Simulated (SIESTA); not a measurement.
## TePtSe: equation of state with LDA

Crystal: TePtSe.

```
CELL_PARAMETERS angstrom
3.90767 0.00000 0.00000
-1.95383 3.38414 0.00000
0.00000 0.00000 5.34241
ATOMIC_POSITIONS crystal
Pt 0.33333 0.66667 0.99249
Te 0.00000 0.00000 0.25261
Se 0.66667 0.33333 0.75490
```

The cell comes from a database or a generator and needn't be the stable form of this composition.

```
Program             : SIESTA 5.4.2
Task                : equation of state
Functional          : LDA
Potentials or basis : PseudoDojo 0.4 standard (LDA files)
Basis               : DZP (energy shift 0.003 Ry; two zetas on semicore shells)
Grid cutoff         : 800 Ry
Energy shift        : 0.003 Ry
k mesh              : 8 × 8 × 5
Occupations         : fermi-dirac, width 0.05 eV
Spin                : no spin polarisation
```

| Item | Value |
| --- | --- |
| Equilibrium volume | 23.19 Å³/atom |
| Bulk modulus at fixed shape and positions | 120 GPa |
| Pressure derivative of the bulk modulus | 4.9 |

Energy against volume, from the lowest point:
```
volume (Å³/atom)  energy (meV/atom)
          22.137              19.50
          22.608               5.58
          23.079               0.00
          23.550               1.77
          24.021              10.03
          24.492              24.10
          24.962              43.30
```

All runs of the series together: 6.4 min on 1 thread of Arm Neoverse V2, on a shared host.

Caveat: short orbitals over semicore shells can move pressures by several GPa; the cell was scaled at fixed shape and fractional positions, which overstates the stiffness of a crystal with free parameters, most of all of layers and chains; the basis of atomic orbitals isn't converged, which shifts pressures, moduli and gaps. The run has no spin-orbit coupling, so splittings on Pt, Te are missing.
